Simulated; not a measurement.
Ideal shear of a crystal plane in ZnO

Method: DFT PBE, scalar-relativistic, plane waves, PAW. The runs took a 420 eV cutoff, a Γ-centred 9×9×3 mesh and Gaussian smearing (0.05 eV). No spin polarisation. Energies are free energies at this smearing, counted from the undisturbed cell; pressure is positive in compression.

Zero of the scan (relaxed at this level):

```yaml
crystal:
  lattice:
    - [-1.63974, -2.84011, 0.00000]
    - [1.63974, -2.84011, 0.00000]
    - [0.00000, 0.00000, 10.58626]
  atoms:
    - { symbol: Zn, position: [0.66667, 0.66667, 0.90520] }
    - { symbol: Zn, position: [0.66667, 0.66667, 0.40520] }
    - { symbol: Zn, position: [0.33333, 0.33333, 0.15520] }
    - { symbol: Zn, position: [0.33333, 0.33333, 0.65520] }
    - { symbol: O, position: [0.66667, 0.66667, 0.09475] }
    - { symbol: O, position: [0.66667, 0.66667, 0.59475] }
    - { symbol: O, position: [0.33333, 0.33333, 0.34475] }
    - { symbol: O, position: [0.33333, 0.33333, 0.84475] }
```

The cut lies on the cell's a–b face, a (0 0 1) plane (indices in the standard cell, whose axes needn't be the Cartesian ones shown) of area 9.31 Å², between layers 2.01 Å apart. Vector c is tilted by f times 1·a + 0·b (length 3.279 Å) with the atoms' Cartesian places fixed: one unrelaxed fault a cell. The traction is dγ/du, the slope of γ against the slip u in Å. Some rows repeat others by symmetry and weren't run.

| f | γ (mJ/m²) | traction (GPa) |
| --- | --- | --- |
| 0.0000 | 0 | 0.0 |
| 0.1000 | 71 | 4.4 |
| 0.2000 | 292 | 8.9 |
| 0.3000 | 629 | 10.9 |
| 0.4000 | 950 | 7.7 |
| 0.5000 | 1085 | 0.0 |
| 0.6000 | 950 | -7.7 |
| 0.7000 | 629 | -10.9 |
| 0.8000 | 292 | -8.9 |
| 0.9000 | 71 | -4.4 |

Question: Read off the first barrier and the stress needed to climb it, and compare with Frenkel's sinusoid.

Answer: The first sampled maximum lies at f = 0.500, a slip of 1.64 Å, with γ ≈ 1085 mJ/m², which stands in for the unstable fault energy γ_us, and the steepest sampled slope before it is 10.9 GPa. A sinusoid γ = γ_us sin²(πu/λ) with its maximum there has λ = 3.28 Å and a largest slope πγ_us/λ = 10.4 GPa (1 mJ/m² per Å = 0.01 GPa). The stand-in is too high: the stress and forces give a traction of 2.7 GPa across the line at this point, so it is no saddle, and slip that bends off the line crosses lower.

Question: Is there a metastable fault on this line?

Answer: Apart from points where γ returns to about zero, no local minimum shows among the samples, so at this sampling the line offers no fault for a dislocation to split on; a fault can still lie off the line.

The cut is rigid; relaxing the faces lowers these energies and usually the stresses.

Cost: 6 runs of about 4.3 core-minutes in all, on Arm Neoverse V2 (shared hosts).